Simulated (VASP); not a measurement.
## SrTl: single point with PBE

SrTl:

```
CELL_PARAMETERS angstrom
4.03200 0.00000 0.00000
0.00000 4.03200 0.00000
0.00000 0.00000 4.03200
ATOMIC_POSITIONS crystal
Sr 0.00000 0.00000 0.00000
Tl 0.50000 0.50000 0.50000
```

```yaml
Program: VASP 6.6.1
Task: single point
Functional: PBE
Potentials_or_basis: VASP PAW PBE potentials, release 64 (Sr_sv, Tl_d)
Cutoff: 520 eV
k_mesh: 7 × 7 × 7
Occupations: fermi-dirac, width 0.05 eV
Spin: no spin polarisation
Dipole_correction: no
Further_INCAR_settings: ALGO = Normal; EDIFF = 1e-06; NBANDS = 18
```

```
Pressure               : 1.5 GPa
Band gap on the k mesh : none (metal or under the smearing width)
```

Levels at points of the mesh, in eV from the Fermi level:
```csv
k point,band 7,band 8,band 9,band 10,band 11,band 12,band 13,band 14,band 15,band 16
"(0.00, 0.00, 0.00)",-11.30,-11.30,-11.30,-7.83,1.30,1.30,2.96,2.96,2.96,4.50
```

Run time: 27 s on 1 thread of Intel(R) Xeon(R) Platinum 8559C (Emerald Rapids), with other jobs on the host, peak memory 0.17 GiB.

Spin-orbit coupling is left out, which matters for the levels of Tl.
